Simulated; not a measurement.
# MgO: H interstitial

These are results of DFT PBE, scalar-relativistic, plane waves, PAW, not measurements. Settings: 420 eV cutoff, 2×2×2 k-mesh, shifted by half a step, Gaussian smearing of 0.01 eV, collinear spin in charge 0 alone.

Host crystal, relaxed:

```
Mg O
1.0
     0.00000    2.12679    2.12679
     2.12679    0.00000    2.12679
     2.12679    2.12679    0.00000
Mg O
1 1
Direct
  0.00000 0.00000 0.00000
  0.50000 0.50000 0.50000
```

Supercell of 32 atoms, rows in host cell vectors: 1 -3 1; 1 1 1; -3 1 1. Atoms relax at the host's cell from a start displaced at random by 0.06 Å near the defect, so other minima may exist. The cell is small, so energies carry finite-size errors of tenths of an eV. The host's Kohn–Sham gap is 4.46 eV. Atoms are taken from and returned to the elements' standard states.

Defect: H interstitial at (0.250, 0.250, 0.250) of the host cell.

What is the formation energy of the neutral defect?

3.77 eV.

Does the neutral defect carry a moment, and how do its surroundings relax?

It changes the cell's moment by 1.00 μB. The nearest neighbours before are 4 Mg at 1.84 Å, 4 O at 1.84 Å; after relaxation the atoms near the site are 4 Mg at 1.88 Å, 4 O at 1.96 Å; the largest move is 0.11 Å.

Cost: 7 of the runs behind this (inputs of 2 to 33 atoms) took 2.4 s to 1.7 min of wall time each (median 39 s), on 1 to 4 threads of Arm Neoverse V1 or virtual AMD Turin (Zen 5), where recorded. Some machines were shared, so the times are rough. The program was a development build.
